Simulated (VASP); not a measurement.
Runs of VASP 6.6.1 on Li3BrO. Symmetry: Pm-3m, No. 221, cubic system. Conventional cell: a = 4.056 Å, b = 4.056 Å, c = 4.056 Å, α = 90.00°, β = 90.00°, γ = 90.00°. Around Br (site symmetry m-3m) lie 12 Li at 2.87 Å. O (site symmetry m-3m) is surrounded by 6 Li at 2.03 Å. Li (site symmetry 4/mmm) has 2 O at 2.03 Å as nearest neighbours. 

| task | level | potentials or basis | spin | cell | k mesh | cutoff (eV) | smearing | optimiser | other keys | gap on the mesh (eV) | pressure (GPa) | relaxed volume (Å³/atom) |
| --- | --- | --- | --- | --- | --- | --- | --- | --- | --- | --- | --- | --- |
| band structure | PBE+TS | VASP PAW PBE potentials, release 64 (Br, O, Li) | off | as given | 7 × 7 × 7 | 500 | gaussian 0.05 eV | - | - | 4.11 | - | - |
| single point | LDA | VASP PAW LDA potentials, release 64 (Br, O, Li) | off | as given | 7 × 7 × 7 | 500 | gaussian 0.05 eV | - | - | 3.99 | -5.8 | - |
| relaxation of cell and atoms | PW91 | VASP PAW PBE potentials, release 64 (Br_GW, O_GW, Li_sv_GW) | off | relaxed | 7 × 7 × 7 | 680 | gaussian 0.05 eV | BFGS | - | (a) | 0.2 | 12.59 |
| relaxation of cell and atoms | optB86b-vdW | VASP PAW PBE potentials, release 64 (Br, O, Li_sv) | SOC, no magnetisation | relaxed from: volume scaled by 1.08 | 5 × 5 × 5 | 600 | gaussian 0.1 eV | - | - | - | 0.1 | (b) |

**Question.** Estimate the missing entries.

**Answer.** (a) 4.47; (b) 12.38.

Caveats: an odd mesh through Γ misses points on the zone boundary, where band edges often lie (some runs); the PAW data sets were made with another functional, which shifts forces and pressure a little (some runs); the cutoff is under 1.25 times the usual one of these potentials, so pressure, stress and relaxed cells hold a basis-set (Pulay) error (some runs).

A k mesh can miss the band edges, and rows without SOC leave out spin-orbit coupling on Br.

The runs don't all hold the same shells in valence.

Run times: 4 timed runs behind this (inputs of 5 atoms) took 16 s to 9.2 min of wall time each, on one MPI rank of Intel Xeon Platinum 8488C (Sapphire Rapids). Among them: LDA single point, 16 s; PW91 cell relaxation, 2 min; optB86b-vdW cell relaxation with spin-orbit coupling, 9.2 min. Launch command of the longest: `mpirun -np 1 vasp_ncl > vasp.out`. The times give a sense of scale, and aren't a controlled comparison. The hosts were shared with other jobs, which can slow a run.
